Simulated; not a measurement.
KCdF₃: strain energy, fitted

KCdF₃, Pm-3m, a = 4.459 Å. The structure is a Materials Project entry; whether it is the stable form wasn't checked. The program: PBE, PAW, 420 eV, Γ-centred 6×6×6 mesh on 5 atoms, Gaussian smearing 0.02 eV; no spin polarisation. Series: biaxial strain in the a-b plane, c and atoms relaxed; x is the strain in per cent. y is the free energy over the unstrained cell, V0 = 17.733 Å³/atom.

| x (%) | y (meV/atom) |
| --- | --- |
| -6.0 | ? |
| -4.0 | 24.34 |
| -2.0 | 5.76 |
| 0.0 | 0.00 |
| 2.0 | 4.67 |
| 4.0 | 17.68 |
| 6.0 | 37.35 |

**Question.** Fit y = c2 x² + c3 x³ to the other rows, turn c2 into a modulus, and predict the missing energy.

**Answer.** Least squares on the rows shown. y = 1.3228 x² − 0.048266 x³. In eV per unit strain² c2 is 13.23; M is the biaxial modulus (E = M V0 ε²): 13.23 × 160.2 / (17.733) = 120 GPa. The unstrained cell keeps some stress along the strain, worth a slope of -0.11 meV/atom per %, which the form leaves out. At x = -6.0 the fit asked for gives 58.05 meV/atom. The run gave 59.01 meV/atom, so the fit is 0.96 meV/atom too low, 1.6 % of the span of the series, against an rms of 0.22 meV/atom on the fitted rows. The row lies outside the fitted range. With a term in x⁴ added, a fit to the same known rows predicts 59.86 meV/atom, which misses by about as much or more on the other side: the known rows don't fix the higher terms.

Symmetry holds off the tilts and polar distortions that many cubic perovskites undergo.

Run times: 14 of the runs behind this (inputs of 5 atoms) needed 4.7 to 41 s of wall time each (median 16 s), on one thread of Arm Neoverse V2 or Intel Xeon Platinum 8259CL (Skylake/Cascade Lake). For example: PBE single point, 4.7 s; PBE cell relaxation (6 runs), 23 to 41 s each. Each time covers all that its run computed. The hosts were shared, and the program was a development build.
